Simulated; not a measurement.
ScAs, DFT, LDA, PAW with the program's default frozen-core files, scalar-relativistic, run on 1 thread of Arm Neoverse V2 on a shared host.

The cell comes from COD entry 9008711, which wasn't checked; take it as a given geometry. It differs from other determinations. The listed cell was then made from it by scaling, straining or moving an atom.

Command: `dft run input.yaml --threads 1 --pin off --max-ram 3072MiB --backend cpu --events-out ev --progress --plain --runs-dir out`

```yaml
crystal:
  lattice:
    - [0.0, 2.7250866935, 2.7250866935]
    - [2.7250866935, 0.0, 2.7250866935]
    - [2.7250866935, 2.7250866935, 0.0]
  atoms:
    - { symbol: Sc, position: [0.0, 0.0, 0.0] }
    - { symbol: As, position: [0.5, 0.5, 0.5] }
kpoints:
  mp_grid: { grid: [10, 10, 10] }
scf:
  occupations: { method: fermi_dirac, width: 0.03 }
hamiltonian:
  xc: lda
  pseudopotentials: { kind: paw }
output:
  forces: true
  stress: true
  eigenvalues: true
  efg: { contact_densities: true }
  write_density: true
  write_potential: true
  elf: true
  volumetric_format: npy
```

(1) How large is the problem that the program sets up?

(2) Estimate the wall time and the peak memory.

(3) And the same cell and mesh by crystal-made all-electron datasets, asked for forces, stress, eigenvalues, efg, on the same hardware?

Answers

(1) 47 irreducible k-points, 749 plane waves at Γ, 17 bands.

(2) 3.4 s of wall time for 6 SCF iterations, with a peak of 0.38 GiB. Times on shared machines scatter by tens of per cent.

(3) 7.7 s, peak memory 0.53 GiB.
